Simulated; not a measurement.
What moves the field gradients of Bi₂Pd₃S₂?

Cell of run 1: a computed structure from the Materials Project (it need not be an observed phase), taken as it stands.

Space group I2_13 (No. 199); a = 8.3885 Å.

| site | Wyckoff | site symmetry | x | y | z |
| --- | --- | --- | --- | --- | --- |
| Bi | 8a | .3. | 0.9956 | 0.4956 | 0.0044 |
| Pd | 12b | 2.. | 0.0000 | 0.2500 | 0.2809 |
| S | 8a | .3. | 0.2228 | 0.7228 | 0.7772 |

One atom of each set is listed; the run and its k-mesh use a cell of 14 atoms with edges of 7.26, 7.26, 7.26 Å.

All runs are DFT with the program (plane waves and PAW, scalar-relativistic unless spin–orbit coupling is named, Γ-centred meshes, Fermi–Dirac smearing where given) in this cell.

Run 1: PBE, atoms as given; 420 eV, 6×6×6 k-points, smearing 0.05 eV.
Run 2: r2SCAN, atoms as given; 500 eV, 6×6×6 k-points, smearing 0.05 eV.
Run 3: PBE, gradients read without the response of the cores, atoms as given; 420 eV, 6×6×6 k-points, smearing 0.05 eV.

| run | Bi V_zz (η) | Pd V_zz (η) | S V_zz (η) |
| --- | --- | --- | --- |
| 1 | 33.1 (0.00) | -6.60 (0.12) | -0.35 (0.00) |
| 2 | ? | ? | ? |
| 3 | 31.3 (0.00) | -7.04 (0.09) | -0.36 (0.00) |

V_zz in 10²¹ V/m².

Task: Estimate the row of run 2.

Result: Bi: 33.5 (0.00); Pd: -7.65 (0.11); S: -0.54 (0.00). It lies nearest to run 1, from whose tensors on these sites it differs by 1.05 at most (largest principal value of the difference, on Pd). Taken one at a time, the response of the cores moves the tensors on these sites by up to 1.77 (largest principal value of the change, on Bi), the functional (r2SCAN with its higher cutoff) by 1.05 (Pd). Without a gap such differences can lie within the error of the k-mesh, so this order isn't firm.

Leaving out spin–orbit coupling shifts gradients on Bi by a few per cent in wide-gap crystals, and can shift them far more where the calculated gap is small or absent, as here. With these PAW files V_zz is typically within 2 to 3 % of all-electron values, but misses above 10 % occur on Pd. In runs 1, 2, 3 there is no gap above 0.1 eV, so the gradients can move by 10 % or more with the k-mesh.

Time and hardware: 3 timed runs behind this (inputs of 14 atoms) took 2.5 to 5.4 min of wall time each, on one thread of Arm Neoverse N1. Launch command: `dft run input.yaml --threads 1 --pin off --max-ram 2560MiB --backend cpu --events-out ev --progress --plain --runs-dir out`. The hosts were shared, and the program was a development build.
